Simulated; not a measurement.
**Na3Ca3AlAs4 — electric field gradients**

The cell is a Materials Project structure (computed, not necessarily an observed phase), atoms as given.

Space group P6_3mc (No. 186); a = 9.4751, c = 7.2328 Å, γ = 120.00°.

| site | Wyckoff | site symmetry | x | y | z |
| --- | --- | --- | --- | --- | --- |
| Na | 6c | .m. | 0.8626 | 0.7252 | 0.6729 |
| Ca | 6c | .m. | 0.9494 | 0.4747 | 0.0005 |
| Al | 2b | 3m. | 0.6667 | 0.3333 | 0.3782 |
| As15 | 6c | .m. | 0.8098 | 0.6196 | 0.2713 |
| As21 | 2b | 3m. | 0.6667 | 0.3333 | 0.7285 |

One atom of each set is listed.

Computed with an electronic-structure code: DFT, PBE, plane waves and PAW, scalar-relativistic, 420 eV cutoff, Γ-centred 4×4×4 k-points, Fermi–Dirac smearing 0.02 eV.

Conventions: |V_zz| ≥ |V_yy| ≥ |V_xx|, η = (V_xx − V_yy)/V_zz, C_Q = eQV_zz/h.

²³Na: I = 3/2, Q = 104.0 mb; Ca-43: I = 7/2, Q = -40.80 mb; ²⁷Al: I = 5/2, Q = 146.6 mb; ⁷⁵As: I = 3/2, Q = 311.0 mb. Q values from Pyykkö, Mol. Phys. 116, 1328 (2018).

Q: Which values are expected at the nuclei?

A: 

```
site  atoms                                                                    first shell  V_zz (10²¹ V/m²)     η  C_Q (MHz)
  Na      6                                                            4 As at 2.88–3.24 Å             -1.02  1.00      -2.56
  Ca      6  6 As at 3.04–3.56 Å; also 2 Al at 3.27–3.58 Å, 2 Na at 3.42 Å, 2 Ca at 3.71 Å             -1.03  0.66       1.02
  Al      2                                                            4 As at 2.47–2.53 Å              0.89  0.00       3.16
As15      6                  1 Al at 2.47 Å; also 3 Na at 2.88–3.03 Å, 4 Ca at 3.05–3.29 Å              5.33  0.59       40.1
As21      2                            1 Al at 2.53 Å; also 3 Ca at 3.04 Å, 3 Na at 3.24 Å              1.86  0.00       14.0
```

An axis of threefold or higher order runs through Al and As21, so V_zz lies along it and η is zero. At As15 V_zz points along its bond to Al (within 4°).

With a gap of 0.9 eV on this mesh, small gradients can still move by 0.1 × 10²¹ V/m² or more as the k-mesh gets denser. Where η is near 1 the sign of V_zz means little.

Hardware: 1 thread of Arm Neoverse V1 (aarch64; 8 cores open to the job, memory cap 2.5 GiB, no GPU), a shared host with a load of 0.5 a core. Wall time 2.6 min, CPU time 2.6 min, peak memory 1.2 GiB.
